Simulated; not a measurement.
Relaxed sheet of HfS$_{3}$:

```xyz
8
Lattice="3.5813 0.0000 0.0000 0.0000 5.0696 0.0000 0.0000 0.0000 37.7979" Properties=species:S:1:pos:R:3 pbc="T T F"
S     0.8953    3.1957   15.9612
S     0.8953    1.0968   15.9613
Hf    2.6859    2.1463   17.5174
S     2.6859    4.6811   18.4184
S     0.8953    2.1463   19.3796
Hf    0.8953    4.6811   20.2805
S     2.6859    0.6610   21.8366
S     2.6859    3.6318   21.8367
```

Level of theory: DFT PBE+D3(BJ), scalar-relativistic, plane waves, PAW. Plane waves to 420 eV, a k mesh through Γ of 8×6×1 on the computed 8-atom cell and Gaussian smearing (0.02 eV); no spin polarisation. No periodic images along c.

Atoms relax at each strain; stress is positive in compression. Unstrained: gap 1.06 eV, thickness 5.876 Å.

Task: How does it respond to strain along x (y held) of -2, +2, +5 %?

Result:
| strain (%) | ΔE (meV/cell) | σxx (N/m) | σyy (N/m) | gap | thickness (Å) |
| --- | --- | --- | --- | --- | --- |
| -2 | 32.3 | 2.91 | 0.29 | 0.86 eV | 5.924 |
| +2 | 29.8 | -2.58 | -0.30 | 1.24 eV | 5.827 |
| +5 | 176.2 | -5.93 | -0.85 | 1.36 eV | 5.754 |

Spin-orbit coupling is left out, which matters for the bands of heavy elements.

Wall time of the runs with 8 atoms in the input, where recorded: PBE+D3(BJ) relaxation (3 runs), 2.1 to 2.7 min each; PBE+D3(BJ) cell relaxation (2 runs), 2.4 to 3 min each. They ran on 2 threads of Intel Xeon Platinum 8375C (Ice Lake) or Intel Xeon Platinum 8488C (Sapphire Rapids). This isn't a like-for-like benchmark. The hosts were shared, and the program was a development build.
